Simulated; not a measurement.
## How far is PAW off for TaN?

```
CELL_PARAMETERS angstrom
2.92021 0.00000 0.00000
-1.46011 2.52898 0.00000
0.00000 0.00000 2.87078
ATOMIC_POSITIONS crystal
Ta 0.00000 0.00000 0.50000
N 0.66667 0.33333 0.00000
```

Atoms are numbered in the order listed.

The conventional cell has a = 2.920 Å, b = 2.920 Å, c = 2.871 Å, α = 90.00°, β = 90.00°, γ = 120.00°. Ta (atom 1) is surrounded by 6 N at 2.21 Å. Around N (atom 2) lie 6 Ta at 2.21 Å.

Structure from Materials Project entry mp-1459 (possibly hypothetical), not relaxed further. The listed cell was then made from it by scaling, straining or moving an atom.

Spin–orbit coupling is left out, though it moves levels of the heavy atoms by tenths of an eV or more.

Methods: DFT, r2SCAN, PAW with the program's default frozen-core files, scalar-relativistic; DFT, r2SCAN, all-electron LAPW, scalar-relativistic.

For PAW: a Γ-centred 13×13×11 k mesh, Fermi–Dirac smearing of 0.05 eV, cutoff 500 eV, no spin polarisation; the PAW files were made with PBE, and the program remakes their frozen cores for this functional. LAPW targets a basis error of 1 meV/atom. The runs share mesh, smearing and spin set-up. Plane-wave (PAW) pressures include the program's estimate of the Pulay term.

Stress and pressure are positive in compression.

The change that made this cell: volume scaled by 0.98.

| quantity | PAW | LAPW |
| --- | --- | --- |
| pressure (GPa) | 5.82 | 5.87 |
| stress xx (GPa) | 5.73 | 5.79 |
| stress zz (GPa) | 5.99 | 6.01 |

PAW's pressure differs from the LAPW value by -0.05 GPa.

Of two timed runs behind this (inputs of 2 atoms), the shorter needed 15 s of wall time and the longer 96 s, on one thread (processor not recorded). The program was a development build.
